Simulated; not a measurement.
The system is IrO2.

```
CELL_PARAMETERS angstrom
4.90337 0.00000 0.00000
0.00000 4.90337 0.00000
0.00000 0.00000 4.90337
ATOMIC_POSITIONS crystal
Ir 0.00000 0.00000 0.00000
Ir 0.00000 0.50000 0.50000
Ir 0.50000 0.00000 0.50000
Ir 0.50000 0.50000 0.00000
O 0.34987 0.34987 0.34987
O 0.65013 0.84987 0.15013
O 0.15013 0.65013 0.84987
O 0.84987 0.15013 0.65013
O 0.65013 0.65013 0.65013
O 0.34987 0.15013 0.84987
O 0.84987 0.34987 0.15013
O 0.15013 0.84987 0.34987
```

Measurements of this composition are mostly on another form, of space group No. 136.

Base run:

* Program: an electronic-structure code
* Functional: PBEsol
* Potentials or basis: built-in PAW
* Cutoff: 420 eV (not typed: the program's choice for these potentials)
* k mesh: 5 × 5 × 5
* Occupations: fermi-dirac, width 0.05 eV
* Spin: no spin polarisation

Its results: band gap on the k mesh none (metal or under the smearing width); pressure -8.0 GPa; largest force 0.074 eV/Å.

Q: After a change of settings the same cell gave: band gap on the k mesh none (metal or under the smearing width); pressure -5.8 GPa; largest force 0.076 eV/Å. Which change was it?
A. hubbard terms from none to Ir d U = 4 eV; hubbard projectors from none to ortho-atomic (the default)
B. hubbard terms from none to Ir d U = 6 eV; hubbard projectors from none to ortho-atomic (the default)
C. functional from PBEsol to PBE

A: A.

Caveats: the PAW data sets come from PBE, with cores solved anew for the run's functional, which leaves a small shift of forces and pressure; U without spin polarisation on a metal has little footing (some runs).

Wall times with 12 atoms in the input: PBEsol single point, 1.9 s; PBEsol+U single point (6 runs), 2.9 to 3.5 s each; PBE band structure, 13 s. They ran on 4 threads of Arm Neoverse V1. Launch command: `dft run input.yaml --threads 4 --pin off --max-ram 11264MiB --backend cpu --events-out ev --progress --plain --runs-dir out`. Each time covers all that its run computed. The hosts were shared, so the times are rough. The program was a development build.
